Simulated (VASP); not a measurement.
Runs of VASP 6.6.1 on SnAs. The structure is cubic, space group Fm-3m (No. 225). Conventional cell: a = 5.681 Å, b = 5.681 Å, c = 5.681 Å, α = 90.00°, β = 90.00°, γ = 90.00°. Sn (site symmetry m-3m) is surrounded by 6 As at 2.84 Å. Around As (site symmetry m-3m) lie 6 Sn at 2.84 Å. 

```tsv
task	level	potentials or basis	spin	cell	k mesh	cutoff (eV)	smearing	grid for exact exchange (PRECFOCK)	mesh quality	gap on the mesh (eV)	pressure (GPa)
single point	RPBE	VASP PAW PBE potentials, release 64 (Sn_d_GW, As_GW)	off	as given	8 × 8 × 8	550	gaussian 0.02 eV	-	not flagged	none	6.5
single point	HSE03+D3	VASP PAW PBE potentials, release 64 (Sn_d, As)	SOC, no magnetisation	volume scaled by 1.04	4 × 4 × 4	520	gaussian 0.1 eV	Fast	coarse	-	(b)
single point	LDA	VASP PAW LDA potentials, release 64 (Sn, As)	off	as given	8 × 8 × 8	500	gaussian 0.02 eV	-	not flagged	none	-0.1
optical spectrum	BLYP+D3(BJ)	VASP PAW PBE potentials, release 64 (Sn_d, As)	off	as given	8 × 8 × 8	520	tetrahedron	-	not flagged	none	3.3
single point	r2SCAN+rVV10	VASP PAW PBE potentials, release 54 (Sn_d, As)	off	as given	8 × 8 × 8	520	gaussian 0.1 eV	-	not flagged	none	(a)
core levels	TPSS+D4	VASP PAW PBE potentials, release 54 (Sn, As)	off	as given	8 × 8 × 8	500	gaussian 0.05 eV	-	not flagged	none	-0.6
single point	rev-vdW-DF2	VASP PAW PBE potentials, release 64 (Sn_d, As)	SOC, no magnetisation	volume scaled by 1.08	6 × 6 × 6	520	gaussian 0.1 eV	-	not flagged	-	-1.5
```

Fill in the values left out.

(a) 2.1; (b) -2.7.

Caveats: some runs use coarse meshes; the PAW data sets were made with another functional, which shifts forces and pressure a little (some runs); pairwise dispersion overbinds metals, which lowers pressure and volume (some runs); tetrahedron occupations give inexact forces and stress in metals (some runs).

A k mesh can miss the band edges, and rows without SOC leave out spin-orbit coupling on As, Sn.

A gap of «none» marks a metal or a gap under the smearing width.

The runs don't all hold the same shells in valence.

Run times: 7 timed runs behind this (inputs of 2 atoms) took 11 s to 14 min of wall time each (median 46 s), on one MPI rank of AMD EPYC 9R45 (Zen 5) or Intel Xeon Platinum 8559C (Emerald Rapids). Among them: LDA single point, 11 s; RPBE single point, 30 s; rev-vdW-DF2 single point with spin-orbit coupling, 5.2 min; HSE03+D3 single point with spin-orbit coupling, 14 min. Launch command of the longest: `mpirun -np 1 vasp_ncl > vasp.out`. The times give a sense of scale, and aren't a controlled comparison. The hosts were shared with other jobs.
